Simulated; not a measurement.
## Structures of TaN: which is lowest?

Plane-wave DFT with scalar-relativistic PAW potentials, cutoff 500 eV, Γ-centred meshes chosen by cell and gap, Gaussian smearing with energies taken to zero width. Every cell was relaxed (cell and atoms) in a run of its own, within the symmetry of its start. Functional: r2SCAN.

Relaxed structures (starts from databases or built by putting these elements on another compound's sites):
A. P-62m, 6 atoms in the computed cell, a = 5.200 Å, c = 2.910 Å; sites (symmetry × multiplicity) Ta -6.. × 2 + -62m × 1, N m2m × 3; start: database
B. P6/mmm, 6 atoms in the computed cell, a = 5.240 Å, c = 2.904 Å; sites (symmetry × multiplicity) Ta -6m2 × 2 + 6/mmm × 1, N mmm × 3; start: database
C. P6_3/mmc, 4 atoms in the computed cell, a = 2.902 Å, c = 5.892 Å; sites (symmetry × multiplicity) Ta -3m. × 2, N -6m2 × 2; start: database
D. P-6m2, 2 atoms in the computed cell, a = 2.936 Å, c = 2.885 Å; sites (symmetry × multiplicity) Ta -6m2 × 1, N -6m2 × 1; start: database
E. P4/mmm, 2 atoms in the computed cell, a = 2.950 Å, c = 3.083 Å; sites (symmetry × multiplicity) Ta 4/mmm × 1, N 4/mmm × 1; start: built
F. P6_3mc, 4 atoms in the computed cell, a = 3.134 Å, c = 6.087 Å; sites (symmetry × multiplicity) Ta 3m. × 2, N 3m. × 2; start: database
G. Fm-3m, 2 atoms in the computed cell, a = 4.396 Å; sites (symmetry × multiplicity) Ta m-3m × 4, N m-3m × 4; start: database

Problem. Rank them by energy. Could pressure change the order?

Solution.
| structure | group | E − E(lowest) (meV/atom) | V (Å³/atom) | gap on mesh (eV) |
| --- | --- | --- | --- | --- |
| A | P-62m | 0.0 | 11.36 | 0.00 |
| D | P-6m2 | 21.8 | 10.77 | 0.00 |
| C | P6_3/mmc | 293 | 10.74 | 0.00 |
| G | Fm-3m | 396 | 10.62 | 0.00 |
| F | P6_3mc | 452 | 12.95 | 0.00 |
| B | P6/mmm | 477 | 11.51 | 0.00 |
| E | P4/mmm | 567 | 13.41 | 0.00 |

A is lowest, 22 meV/atom under D. D is denser by 0.59 Å³/atom, so pressure favours it: ΔE/ΔV, with ΔE in eV and 1 eV/Å³ = 160.2 GPa, gives about 6 GPa for equal enthalpy if both cells were rigid, a rough figure since the two compress differently. Other structures may lie lower than all of these, and vibrations aren't counted.

Spin-orbit coupling is left out, which matters for the bands of heavy elements.

Run times: 7 timed runs behind this (r2SCAN cell relaxation; inputs of 2 to 6 atoms) needed 61 s to 5.4 min of wall time each (median 2.2 min), on one thread of various AMD EPYC, Arm Neoverse and Intel Xeon processors. Launch command: `dft run input.yaml --threads 1 --pin off --max-ram 2560MiB --backend cpu --events-out ev --progress --plain --runs-dir out`. The hosts were shared, and the program was a development build.
